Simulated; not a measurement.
The system is CdO2.

```xyz
3
Lattice="3.4762 0.0000 0.0000 -1.7381 3.0105 0.0000 0.0000 0.0000 4.1481" Properties=species:S:1:pos:R:3 pbc="T T T"
Cd    0.0000    0.0000    0.0000
O     0.0000    2.0070    1.0130
O     1.7381    1.0035    3.1350
```

The cell comes from a database or a generator and needn't be the stable form of this composition.

- Program: an electronic-structure code
- Task: relaxation of cell and atoms
- Functional: RPBE
- Dispersion: D4
- Potentials or basis: built-in PAW
- Cutoff: 420 eV (not typed: the program's choice for these potentials)
- k mesh: 9 × 9 × 7
- Occupations: fermi-dirac, width 0.05 eV
- Spin: no spin polarisation

At the start: volume 14.47 Å³/atom.

Problem. Where does the relaxation end?

Solution. It ends after 9 steps and the volume is 12.01 Å³/atom (-17.0 %); space group P-3m1 (No. 164, to 0.05 Å).

The path:
```
step  energy change (eV)  largest force (eV/Å)  volume (Å³)
   1              0.0000                0.0429        43.41
   2             -0.1599                0.1590        39.69
   3             -0.2462                0.0559        37.08
   4             -0.2632                0.0509        35.46
   5             -0.2647                0.0071        36.31
   6             -0.2652                0.0040        36.24
   7             -0.2563                0.0033        36.24
   8             -0.2574                0.0008        36.03
   9             -0.2566                0.0009        36.03
```

Final structure:
```
Cd O
1.0
     3.41100    0.00000    0.00000
    -1.70550    2.95402    0.00000
     0.00000    0.00000    3.57579
Cd O
1 2
Cartesian
  0.0000 0.0000 0.0000
  0.0000 1.9693 1.0178
  1.7055 0.9847 2.5580
```

Caveat: the volume moved by over 15 %; the plane-wave basis is chosen anew once the cell has moved, so the energies of steps on either side of that aren't comparable; the pressure holds a Pulay correction of +0.6 GPa for the finite cutoff; pairwise dispersion overbinds metals, which lowers pressure and volume; the PAW data sets come from PBE, with cores solved anew for the run's functional, which leaves a small shift of forces and pressure.

Timing: the RPBE+D4 cell relaxation behind this (3 atoms in its input) took 5.6 s of wall time on 2 threads of AMD EPYC 9R45 (Zen 5), with a peak memory of 0.44 GiB. Launch command: `dft run input.yaml --threads 2 --pin off --max-ram 5632MiB --backend cpu --events-out ev --progress --plain --runs-dir out`. The host was shared with other jobs. The program was a development build.
